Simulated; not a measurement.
# How much do the gradients of Ag₃AuS₂ depend on the method?

Cell: an entry of the Crystallography Open Database (COD), ions relaxed with PBE at fixed cell.

```cif
data_Ag3AuS2
_symmetry_space_group_name_H-M 'P4_132'
_symmetry_Int_Tables_number 213
_cell_length_a 9.7200
_cell_length_b 9.7200
_cell_length_c 9.7200
_cell_angle_alpha 90.000
_cell_angle_beta 90.000
_cell_angle_gamma 90.000
loop_
_atom_site_label
_atom_site_type_symbol
_atom_site_symmetry_multiplicity
_atom_site_Wyckoff_symbol
_atom_site_fract_x
_atom_site_fract_y
_atom_site_fract_z
Ag Ag 24 e 0.3832 0.0007 0.2512
S25 S 8 c 0.2672 0.2672 0.2672
S33 S 8 c 0.9860 0.9860 0.9860
Au Au 8 c 0.1267 0.1267 0.1267
```

One atom of each set is listed.

First run. Level of theory: DFT, PBE, plane waves and PAW, scalar-relativistic, 420 eV cutoff, Γ-centred 4×4×4 k-points, Fermi–Dirac smearing 0.05 eV.

```json
{"site": "Ag", "V_zz (10²¹ V/m²)": "-3.88", "η": "0.21"}
{"site": "S25", "V_zz (10²¹ V/m²)": "1.89", "η": "0.00"}
{"site": "S33", "V_zz (10²¹ V/m²)": "1.77", "η": "0.00"}
{"site": "Au", "V_zz (10²¹ V/m²)": "-33.6", "η": "0.00"}
```

Second run. The same atoms and settings, except that the gradients are read without the response of the frozen cores to their surroundings (frozen_core: stored), which the first run includes.

(1) Given the first result, estimate the second.

## Answers

(1) 

```tsv
site	V_zz	η	change of V_zz
Ag	-3.69	0.21	+0.19
S25	1.87	0.00	-0.02
S33	1.76	0.00	-0.01
Au	-36.7	0.00	-3.10
```

The largest change of V_zz is on Au, from -33.6 to -36.7. In per cent, |V_zz| changes by -5 on Ag, -1 on S, +9 on Au (all sites that start above 0.5).

Spin–orbit coupling is left out, which by the program's warning shifts gradients at and beside heavy atoms such as Au by some per cent, and by up to a factor of two. With a gap of 0.23 eV under a smearing of 0.05 eV the band edges are partly filled, so small gradients can hang on the smearing and the k-mesh.

Of two timed runs behind this (inputs of 48 atoms), the shorter took 3.2 min of wall time and the longer 16 min, on 4 threads of Intel Xeon at 2.7 GHz. Launch command: `dft run input.yaml --threads 4 --pin off --max-ram 8192MiB --backend cpu --events-out ev --progress --plain --runs-dir out`. The hosts were shared, and the program was a development build.
